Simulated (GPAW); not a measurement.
A run of GPAW 26.7.0 is set up as follows.

run.py

```python
from ase.dft.bandgap import bandgap
from ase.io import read, write
from ase.units import GPa
from gpaw import GPAW, PW

atoms = read('GeSe.cif')

calc = GPAW(mode=PW(600),
            xc='PBE',
            kpts={'size': (4, 11, 10), 'gamma': True},
            occupations={'name': 'fermi-dirac', 'width': 0.05},
            nbands=37,
            convergence={'density': 1e-05, 'energy': 1e-05},
            maxiter=50,
            txt='gpaw.txt')
atoms.calc = calc
energy = atoms.get_potential_energy()
forces = atoms.get_forces()
stress = atoms.get_stress()
calc.write('gs.gpw')
write('result.traj', atoms)
print(f'Energy: {energy:.6f} eV')
print('Forces (eV/A):')
print(forces.round(4))
print('Stress (GPa):', (stress / GPa).round(3))
print('Fermi level:', round(calc.get_fermi_level(), 4), 'eV')
print(f'Gap: {bandgap(calc)[0]:.4f} eV, direct: {bandgap(calc, direct=True)[0]:.4f} eV')
```

The input GeSe.cif:

```cif
data_GeSe
_cell_length_a 10.79000000
_cell_length_b 3.82000000
_cell_length_c 4.38000000
_cell_angle_alpha 90.00000000
_cell_angle_beta 90.00000000
_cell_angle_gamma 90.00000000
_space_group_name_H-M_alt 'Pnma'
_space_group_name_Hall '-P 2ac 2n'
_space_group_IT_number 62
loop_
_space_group_symop_operation_xyz
'x,y,z'
'-x,-y,-z'
'-x+1/2,-y,z+1/2'
'x+1/2,y,-z+1/2'
'x+1/2,-y+1/2,-z+1/2'
'-x+1/2,y+1/2,z+1/2'
'-x,y+1/2,-z'
'x,-y+1/2,z'
loop_
_atom_site_label
_atom_site_type_symbol
_atom_site_symmetry_multiplicity
_atom_site_Wyckoff_symbol
_atom_site_fract_x
_atom_site_fract_y
_atom_site_fract_z
_atom_site_occupancy
Se1 Se 4 c 0.1480000000 0.2500000000 0.5030000000 1
Ge1 Ge 4 c 0.8790000000 0.2500000000 0.1060000000 1
```

Potentials or basis: GPAW PAW data sets (gpaw-data 1.2.1), pw.

Command:

```sh
$ OMP_NUM_THREADS=1 python run.py
```

Q: What does it give for the pressure?

A: 3.1 GPa.

Q: Estimate the band gap on the k mesh.

A: 0.66 eV, indirect (least direct gap 0.72 eV).

Q: Estimate the largest force.

A: 0.264 eV/Å.

Stress tensor (GPa, compression positive):
```
3.74 0.00 0.00
0.00 3.10 0.00
0.00 0.00 2.54
```

Caveat: an odd mesh through Γ misses points on the zone boundary, where band edges often lie.

The PBE single point behind this (8 atoms in its input) took 7.3 min of wall time on one thread of Intel Xeon 6975P-C (Granite Rapids). The host was shared, so the time is rough.
